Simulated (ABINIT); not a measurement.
# FeSi2 (Linzhiite) (P1) in ABINIT: single point with PBEsol

Aim: the single point of FeSi2 (Linzhiite) with PBEsol.

All numbers are computed with ABINIT 10.8.3 (patched build); they aren't measurements. Logs are shortened: lines on timing, memory, paths and dates and some standing lists are left out, and cuts for length are marked. The log counts tension as positive stress, the text compression.

## 1. The cell of the first run

The typed cell holds 3 atoms: a = 2.684 Å, b = 2.684 Å, c = 5.128 Å, α = 90.00°, β = 90.00°, γ = 90.00°.

## 2. Single point, PBEsol, collinear spin, ferromagnetic start (atoms moved at random, drawn with an rms of 0.05 Å)

The input, run.abi:

```
# Pseudopotentials
pp_dirpath "./"
pseudos "Fe.GGA_PBE-JTH.xml, Si.GGA_PBE-JTH.xml"

# Structure
acell 3*1.0
rprim
     5.0720249185     0.0000000000     0.0000000000
     0.0000000000     5.0720249185     0.0000000000
     0.0000000000     0.0000000000     9.6905155671
ntypat 2
znucl 26 14
natom 3
typat 1 2 2
xred
    -0.0165630000    -0.0093490000    -0.0041490000
     0.5145680000     0.5086400000     0.7333640000
     0.4894970000     0.4897680000     0.2676630000
chkprim 0
chksymtnons 0
tolsym 1.0e-6

# Plane-wave basis
ecut 26.0
pawecutdg 48.0
pawxcdev 0

# k points
kptopt 1
ngkpt 10 10 5
nshiftk 1
shiftk 0.0 0.0 0.0

# Exchange and correlation
ixc -116133

# Bands and occupations
nband 17
occopt 3
tsmear 0.05 eV

# Spin
nsppol 2
spinat
     0.0000000000     0.0000000000     3.0000000000
     0.0000000000     0.0000000000     0.0000000000
     0.0000000000     0.0000000000     0.0000000000

# SCF cycle
nstep 100
tolvrs 1.0e-9

# Output
iomode 3
prtwf 0
prtden 0
prteig 0
prtebands 0
enunit 2
```

Potentials or basis: JTH PAW PBE v2.0.

Run with:

```bash
$ mpirun --bind-to none -np 4 abinit run.abi > log 2>&1
```

run.abo:

```text
.Version 10.8.3 of ABINIT
 Symmetries : space group P1 (#  1); Bravais aP (primitive triclinic)
================================================================================
 Values of the parameters that define the memory need of the present run
     intxc =       0    ionmov =       0      iscf =      17    lmnmax =      18
     lnmax =       6     mgfft =      48  mpssoang =       3    mqgrid =    3023
     natom =       3  nloc_mem =       2    nspden =       2   nspinor =       1
    nsppol =       2      nsym =       1    n1xccc =       1    ntypat =       2
    occopt =       3   xclevel =       2
       mpw =        1604          nfft =       27648          nkpt =         252
Pmy_natom=         1
 PAW method is used; the additional fine FFT grid is defined by:
   mgfftf=        64    nfftf =     65536
================================================================================
================================================================================

--------------------------------------------------------------------------------
------------- Echo of variables that govern the present computation ------------
--------------------------------------------------------------------------------
 -outvars: echo values of preprocessed input variables --------
            acell      1.0000000000E+00  1.0000000000E+00  1.0000000000E+00 Bohr
              amu      5.58470000E+01  2.80855000E+01
          chkprim           0
      chksymtnons           0
             ecut      2.60000000E+01 Hartree
           enunit           2
                       outvar_i_n : Printing only first  50 k-points.
              ixc     -116133
                       outvar_i_n : Printing only first  50 k-points.
         kptrlatt       10    0    0      0   10    0      0    0    5
          kptrlen      4.84525778E+01
            natom           3
            nband          17
            ngfft          24      24      48
          ngfftdg          32      32      64
             nkpt         252
           nspden           2
           nsppol           2
            nstep         100
             nsym           1
           ntypat           2
                       prtocc : prtvol=0, do not print more k-points.
                       1.000000  1.000000  1.000000  1.000000  1.000000  1.000000
                       1.000000  1.000000  1.000000  1.000000  1.000000  1.000000
                       0.000000  0.000000  0.000000  0.000000  0.000000
                       1.000000  1.000000  1.000000  1.000000  1.000000  1.000000
                       1.000000  1.000000  1.000000  1.000000  1.000000  1.000000
                       0.000000  0.000000  0.000000  0.000000  0.000000
                       1.000000  1.000000  1.000000  1.000000  1.000000  1.000000
                       1.000000  1.000000  1.000000  1.000000  1.000000  1.000000
                       0.000000  0.000000  0.000000  0.000000  0.000000
                       1.000000  1.000000  1.000000  1.000000  1.000000  1.000000
                       1.000000  1.000000  1.000000  1.000000  1.000000  1.000000
                       0.000000  0.000000  0.000000  0.000000  0.000000
                       1.000000  1.000000  1.000000  1.000000  1.000000  1.000000
                       1.000000  1.000000  1.000000  1.000000  1.000000  1.000000
                       0.000000  0.000000  0.000000  0.000000  0.000000
                       1.000000  1.000000  1.000000  1.000000  1.000000  1.000000
                       1.000000  1.000000  1.000000  1.000000  1.000000  1.000000
[... 118 lines left out ...]
                       1.000000  1.000000  1.000000  1.000000  1.000000  1.000000
                       1.000000  1.000000  1.000000  1.000000  1.000000  1.000000
                       0.000000  0.000000  0.000000  0.000000  0.000000
                       1.000000  1.000000  1.000000  1.000000  1.000000  1.000000
                       1.000000  1.000000  1.000000  1.000000  1.000000  1.000000
                       0.000000  0.000000  0.000000  0.000000  0.000000
                       1.000000  1.000000  1.000000  1.000000  1.000000  1.000000
                       1.000000  1.000000  1.000000  1.000000  1.000000  1.000000
                       0.000000  0.000000  0.000000  0.000000  0.000000
                       1.000000  1.000000  1.000000  1.000000  1.000000  1.000000
                       1.000000  1.000000  1.000000  1.000000  1.000000  1.000000
                       0.000000  0.000000  0.000000  0.000000  0.000000
                       1.000000  1.000000  1.000000  1.000000  1.000000  1.000000
                       1.000000  1.000000  1.000000  1.000000  1.000000  1.000000
                       0.000000  0.000000  0.000000  0.000000  0.000000
                       prtocc : prtvol=0, do not print more k-points.
           occopt           3
        pawecutdg      4.80000000E+01 Hartree
         pawxcdev           0
           prtden           0
        prtebands           0
           prteig           0
            prtwf           0
[... 176 lines left out ...]

 Mean square residual over all n,k,spin=   25.272E-09; max=  96.728E-06
 reduced coordinates (array xred) for    3 atoms
      -0.016563000000     -0.009349000000     -0.004149000000
       0.514568000000      0.508640000000      0.733364000000
       0.489497000000      0.489768000000      0.267663000000
 rms dE/dt=  7.6059E-02; max dE/dt=  1.7579E-01; dE/dt below (all hartree)
    1      -0.048265979015     -0.024273680645     -0.076463235003
    2       0.046115506594      0.027917075588      0.175786783351
    3       0.002260576248     -0.004333700114     -0.097304739358

 cartesian coordinates (angstrom) at end:
    1     -0.04445509196988    -0.02509271598300    -0.02127607198561
    2      1.38110051106425     1.36518975907503     3.76069058945610
    3      1.31380994710984     1.31453731110935     1.37257586307153

 cartesian forces (hartree/bohr) at end:
    1      0.00952335232316     0.00474042996790     0.00795996567974
    2     -0.00908489332346    -0.00554949507621    -0.01807064297131
    3     -0.00043845899971     0.00080906510832     0.01011067729156
 frms,max,avg= 8.9410409E-03 1.8070643E-02  -7.236E-06  4.537E-05 -6.944E-05 h/b

 cartesian forces (eV/Angstrom) at end:
    1      0.48971046609460     0.24376270984129     0.40931789257047
    2     -0.46716399781074    -0.28536651046203    -0.92922982284123
    3     -0.02254646828386     0.04160380062074     0.51991193027076
 frms,max,avg= 4.5976681E-01 9.2922982E-01  -3.721E-04  2.333E-03 -3.571E-03 e/A
 length scales=  1.000000000000  1.000000000000  1.000000000000 bohr
              =  0.529177210544  0.529177210544  0.529177210544 angstroms
 Fermi (or HOMO) energy (hartree) =   0.38099   Average Vxc (hartree)=  -0.44203
 Magnetization (Bohr magneton)=  3.10620921E-05
 Total spin up =  1.19999845E+01   Total spin down =  1.20000155E+01
 Eigenvalues (hartree) for nkpt= 252  k points, SPIN UP:
 kpt#   1, nband= 17, wtk=  0.00200, kpt=  0.0000  0.0000  0.0000 (reduced coord)
  -2.81051   -1.57077   -1.57047   -1.56497   -0.13328    0.04119    0.08762    0.24552
   0.31928    0.32336    0.32437    0.35537    0.54733    0.54776    0.61600    0.65162
   0.68225
      occupation numbers for kpt#   1
   1.00000    1.00000    1.00000    1.00000    1.00000    1.00000    1.00000    1.00000
   1.00000    1.00000    1.00000    1.00000    0.00000    0.00000    0.00000    0.00000
   0.00000
 prteigrs : prtvol=0 or 1, do not print more k-points.

 Eigenvalues (hartree) for nkpt= 252  k points, SPIN DOWN:
 kpt#   1, nband= 17, wtk=  0.00200, kpt=  0.0000  0.0000  0.0000 (reduced coord)
  -2.81051   -1.57077   -1.57047   -1.56497   -0.13328    0.04119    0.08762    0.24552
   0.31928    0.32336    0.32437    0.35537    0.54733    0.54776    0.61600    0.65162
   0.68200
      occupation numbers for kpt#   1
   1.00000    1.00000    1.00000    1.00000    1.00000    1.00000    1.00000    1.00000
   1.00000    1.00000    1.00000    1.00000    0.00000    0.00000    0.00000    0.00000
   0.00000
 prteigrs : prtvol=0 or 1, do not print more k-points.

 Fermi (or HOMO) energy (eV) =  10.36725   Average Vxc (eV)= -12.02830
 Eigenvalues (   eV  ) for nkpt= 252  k points, SPIN UP:
 kpt#   1, nband= 17, wtk=  0.00200, kpt=  0.0000  0.0000  0.0000 (reduced coord)
 -76.47779  -42.74290  -42.73463  -42.58503   -3.62684    1.12094    2.38437    6.68098
   8.68795    8.79901    8.82650    9.67023   14.89366   14.90518   16.76220   17.73139
  18.56486
 prteigrs : prtvol=0 or 1, do not print more k-points.

 Eigenvalues (   eV  ) for nkpt= 252  k points, SPIN DOWN:
 kpt#   1, nband= 17, wtk=  0.00200, kpt=  0.0000  0.0000  0.0000 (reduced coord)
 -76.47783  -42.74294  -42.73467  -42.58505   -3.62684    1.12094    2.38436    6.68093
   8.68793    8.79899    8.82648    9.67021   14.89366   14.90518   16.76220   17.73138
  18.55811
 prteigrs : prtvol=0 or 1, do not print more k-points.

--- !EnergyTerms
iteration_state     : {dtset: 1, }
comment             : Components of total free energy in Hartree
kinetic             :  1.58278522755042E+01
hartree             :  4.92695859515344E+01
xc                  : -8.36867912986414E+00
Ewald energy        : -6.90858917831826E+01
psp_core            :  3.90332129707579E+00
local_psp           : -1.16093367128763E+02
PAW spherical_terms : -7.82797132790181E+00
internal            : -1.32375149845597E+02
'-kT*entropy'       : -3.59907939006034E-04
total_energy        : -1.32375509753536E+02
total_energy_eV     : -3.60212112541210E+03
...

--- !EnergyTermsDC
iteration_state     : {dtset: 1, }
comment             : '"Double-counting" decomposition of free energy'
band_energy         : -1.17101475567653E+01
Ewald energy        : -6.90858917831826E+01
psp_core            :  3.90332129707579E+00
xc_dc               : -4.94565999125997E+01
PAW spherical_terms : -6.02583262483197E+00
internal            : -1.32375150580304E+02
'-kT*entropy'       : -3.59907939006034E-04
total_energy_dc     : -1.32375510488243E+02
total_energy_dc_eV  : -3.60212114540448E+03
...

--- !EnergyTermsWithPAWCore
iteration_state     : {dtset: 1, }
comment             : 'Components of total free energy, including PAW core contributions'
Total energy        : -1.85069659771612E+03
Total energy DC     : -1.85069659845083E+03
Total energy (eV)   : -5.03600199445764E+04
Total energy DC (eV): -5.03600199645687E+04
...

 Cartesian components of stress tensor (hartree/bohr^3)
  sigma(1 1)= -2.50913012E-06  sigma(3 2)= -4.33239933E-05
  sigma(2 2)= -5.49487536E-06  sigma(3 1)= -5.93001277E-05
  sigma(3 3)=  8.23513982E-05  sigma(2 1)= -1.26099573E-05

-Cartesian components of stress tensor (GPa)         [Pressure= -7.2913E-01 GPa]
- sigma(1 1)= -7.38211568E-02  sigma(3 2)= -1.27463589E+00
- sigma(2 2)= -1.61664814E-01  sigma(3 1)= -1.74466999E+00
- sigma(3 3)=  2.42286178E+00  sigma(2 1)= -3.70997753E-01

== END DATASET(S) ==============================================================
================================================================================

 -outvars: echo values of variables after computation  --------
            acell      1.0000000000E+00  1.0000000000E+00  1.0000000000E+00 Bohr
           etotal     -1.3237551049E+02
            fcart      9.5233523232E-03  4.7404299679E-03  7.9599656797E-03
                      -9.0848933235E-03 -5.5494950762E-03 -1.8070642971E-02
                      -4.3845899971E-04  8.0906510832E-04  1.0110677292E-02
            rprim      5.0720249185E+00  0.0000000000E+00  0.0000000000E+00
                       0.0000000000E+00  5.0720249185E+00  0.0000000000E+00
                       0.0000000000E+00  0.0000000000E+00  9.6905155671E+00
           strten     -2.5091301197E-06 -5.4948753559E-06  8.2351398165E-05
                      -4.3323993279E-05 -5.9300127747E-05 -1.2609957336E-05
           xangst     -4.4455091970E-02 -2.5092715983E-02 -2.1276071986E-02
                       1.3811005111E+00  1.3651897591E+00  3.7606905895E+00
                       1.3138099471E+00  1.3145373111E+00  1.3725758631E+00
             xred     -1.6563000000E-02 -9.3490000000E-03 -4.1490000000E-03
                       5.1456800000E-01  5.0864000000E-01  7.3336400000E-01
                       4.8949700000E-01  4.8976800000E-01  2.6766300000E-01
 Calculation completed.
```

Wall time 3.3 min (4 MPI ranks of Intel Xeon 6975P-C (Granite Rapids), shared host); peak memory 0.84 GiB.

Results:

| Item | Value |
| --- | --- |
| Free energy | -3602.1211 eV |
| Pressure | -0.7 GPa |
| Largest force | 1.078 eV/Å |
| Band gap on the k mesh | none (metal or under the smearing width) |
| Net moment | 0.00 μB per cell |
| Valence electrons inside the program's atomic spheres | Fe 14.80; Si 1.57, 1.55 |

Forces on the atoms (eV/Å):
```
Fe   0.490  0.244  0.409
Si  -0.467 -0.285 -0.929
Si  -0.023  0.042  0.520
```

Stress tensor (GPa, compression positive):
```
 0.07  0.37  1.74
 0.37  0.16  1.27
 1.74  1.27 -2.42
```

Caveat: the starting moments collapsed, and a magnetic state may lie lower; the PAW data sets were made with another functional, which shifts forces and pressure a little.
